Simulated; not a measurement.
# NaScSe2, relaxation

The command:

```bash
dft run input.yaml --threads 2 --pin off --max-ram 3584MiB --backend cpu --events-out ev --progress --plain --runs-dir out
```

input.yaml:

```yaml
crystal:
  lattice:
    - [1.945938, 3.370463, 0.0]
    - [-1.945938, 3.370463, 0.0]
    - [0.0, -2.246972, 6.85472]
  atoms:
    - { symbol: Na, position: [0.0, 0.0, 0.0] }
    - { symbol: Sc, position: [0.5, 0.5, 0.5] }
    - { symbol: Se, position: [0.23958, 0.23958, 0.71874] }
    - { symbol: Se, position: [0.76042, 0.76042, 0.28126] }
  symmetry: { tolerance: 0.0003 }
kpoints:
  mp_grid: { grid: [7, 7, 7], shift: [0, 0, 0] }
magnetization:
  spin_polarized: false
scf:
  occupations: { method: fermi_dirac }
  lower_state_search: "off"
hamiltonian:
  pseudopotentials: { kind: paw }
  xc: pbe
basis:
  ecutwfc: 420
  fft_grid_basis: typed
relax:
  max_steps: 80
  cell: { p_target: 5.0 }
  f_tol: 0.03
output:
  forces: true
  stress: true
  eigenvalues: true
  bader: true
  populations: true
  elf: true
  write_potential: true
  volumetric_format: npy
  dos:
    e_range: [-12, 8]
    de: 0.05
    projected: { site_lists: { Na: [Na], Sc: [Sc], Se: [Se] } }
  write_density: true
checkpoint:
  read: saved_state
```

Origin of the cell: a database entry, scaled a little.

The smearing width isn't typed, so it takes its default of 0.1 eV.

The saved state is a converged single point of the same cell.

Steps («new basis» is an SCF on plane waves selected anew at the same cell):

```csv
step,ΔH (meV/atom),max force component (eV/Å),P (GPa),volume (Å³),SCF iterations,step was
1,0.0,0.179,2.31,89.92,6,accepted
2,-11.0,0.004,5.98,84.09,7,accepted
3,-13.1,0.019,4.98,85.26,6,accepted
4,-13.1,0.002,4.99,85.18,5,accepted
5,-13.0,0.002,4.99,85.18,6,new basis
```

Step 1, with forces in eV/Å:

```xyz
4
Lattice="1.946 3.370 0.000 -1.946 3.370 0.000 0.000 -2.247 6.855" Properties=species:S:1:pos:R:3:forces:R:3 pbc="T T T" step=1
Na    0.000    0.000    0.000    0.000    0.000    0.000
Sc    0.000    2.247    3.427    0.000    0.000    0.000
Se    0.000    0.000    4.927    0.000    0.000    0.179
Se    0.000    4.494    1.928    0.000    0.000   -0.179
```

Step 2, with forces in eV/Å:

```xyz
4
Lattice="1.898 3.287 0.000 -1.898 3.287 0.000 0.000 -2.192 6.739" Properties=species:S:1:pos:R:3:forces:R:3 pbc="T T T" step=2
Na    0.000    0.000    0.000    0.000    0.000    0.000
Sc    0.000    2.192    3.369    0.000    0.000    0.000
Se    0.000    0.000    4.898    0.000    0.000    0.004
Se    0.000    4.383    1.840    0.000    0.000   -0.004
```

Step 3, with forces in eV/Å:

```xyz
4
Lattice="1.919 3.324 0.000 -1.919 3.324 0.000 0.000 -2.216 6.683" Properties=species:S:1:pos:R:3:forces:R:3 pbc="T T T" step=3
Na    0.000    0.000    0.000    0.000    0.000    0.000
Sc    0.000    2.216    3.341    0.000    0.000    0.000
Se    0.000    0.000    4.853    0.000    0.000    0.019
Se    0.000    4.432    1.830    0.000    0.000   -0.019
```

Step 5, with forces in eV/Å:

```xyz
4
Lattice="1.919 3.325 0.000 -1.919 3.325 0.000 0.000 -2.216 6.674" Properties=species:S:1:pos:R:3:forces:R:3 pbc="T T T" step=5
Na    0.000    0.000    0.000    0.000    0.000    0.000
Sc    0.000    2.216    3.337    0.000    0.000    0.000
Se    0.000    0.000    4.850    0.000    0.000   -0.002
Se    0.000    4.433    1.824    0.000    0.000    0.002
```

| Property | Result |
| --- | --- |
| Enthalpy lowered by | 13.0 meV/atom |
| Volume change | -5.27 % |
| Final pressure | 4.99 GPa |
| Relaxation steps listed | 5 |
| Gap on the mesh | 1.14 eV |

Caveats: the relaxation held the start's symmetry, so the end may be a saddle point.

The run took 21 s on 2 threads of Intel(R) Xeon(R) 6975P-C (Granite Rapids), on a shared host, peak memory 0.54 GiB, from a saved density.
